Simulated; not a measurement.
A series in volume per atom on MgAu

Results calculated with an electronic-structure code, not measured. Periodic Kohn-Sham DFT of a crystal at fixed atoms; pressure and stress are positive in compression; the energy is the free energy less that of spherical unpolarised free atoms; site moments are those in the method's own spheres, positive along +z.

Cell of the first row (space group Pm-3m, No. 221):
```
CELL_PARAMETERS angstrom
3.19300 0.00000 0.00000
0.00000 3.19300 0.00000
0.00000 0.00000 3.19300
ATOMIC_POSITIONS crystal
Mg 0.50000 0.50000 0.50000
Au 0.00000 0.00000 0.00000
```

Settings of every row: method all-electron LAPW; functional PBE; relativity scalar; k mesh 11x11x11; filling fermi-dirac; smearing width 0.05 eV; basis error target 1 meV/atom; nucleus gaussian.

Atom start moment: 0 on all atoms.

Limits: no spin-orbit coupling on heavy atoms.

```csv
row,volume per atom (Å³),pressure (GPa),energy less free atoms (eV/atom)
1,16.277,10.962,-2.9154
2,16.961,?,?
3,17.307,3.881,-2.9618
4,17.653,1.986,-2.9681
5,18.345,-1.217,-2.9695
```

Question: what pressure and energy less free atoms should row 2 give?

Worked fit of pressure. Take u = (V_r/V)^(2/3) − 1 with V_r = 17.48 Å³ an atom, which is twice the finite (Eulerian) strain; such expansions in the strain, on which the Birch-Murnaghan equation of state is built, carry the rest volume and the bulk modulus. The shown rows have u = 0.04868, 0.00665, -0.00654, -0.03169. Least squares give pressure = 2.9062 + 144.043 × u + 440.33 × u² GPa; a straight line predicts inner rows, each left out in turn, worse (root mean square 0.45 against 0.0059 GPa). The rows lie off it by 0.000, -0.003, 0.003, -0.001. The pressure vanishes at u = -0.0216, or V = 18.06 Å³ an atom, and there the bulk modulus at fixed shape and fractions is B = −V dP/dV = (2/3)(1 + u) dP/du = 81.5 GPa. The withheld row has u = 0.0203, so the fit gives 2.9062 + 144.043 × (0.0203) + 440.33 × (0.0203)² = 6.012 GPa.

The calculation gave 6.001 GPa. The fit lies 0.011 GPa (0.09 % of the column's range) above it; its largest miss of a shown row is 0.003 GPa.

Worked fit of energy less free atoms. Take u = (V_r/V)^(2/3) − 1 with V_r = 17.48 Å³ an atom, which is twice the finite (Eulerian) strain; such expansions in the strain, on which the Birch-Murnaghan equation of state is built, carry the rest volume and the bulk modulus. The shown rows have u = 0.04868, 0.00665, -0.00654, -0.03169. Least squares give energy less free atoms = −2.96547 + 0.4824 × u + 11.217 × u² eV/atom; a straight line predicts inner rows, each left out in turn, worse (root mean square 0.011 against 8.3e-05 eV/atom). All shown rows lie on it to the printed digit. Its lowest point lies at u = -0.0215, or V = 18.06 Å³ an atom, and the curvature there gives the bulk modulus at fixed shape and fractions, B = (4/9)(1 + u)² E″(u)/V = 84.7 GPa. The withheld row has u = 0.0203, so the fit gives −2.96547 + 0.4824 × (0.0203) + 11.217 × (0.0203)² = -2.9511 eV/atom.

The calculation gave -2.9512 eV/atom. The fit lies 0.0001 eV/atom (0.18 % of the column's range) above it, one unit of the last digit.

Run times: 5 timed runs behind this (inputs of 2 atoms) needed 9.9 to 24 s of wall time each (median 10 s), on one thread (processor not recorded). The program was a development build.
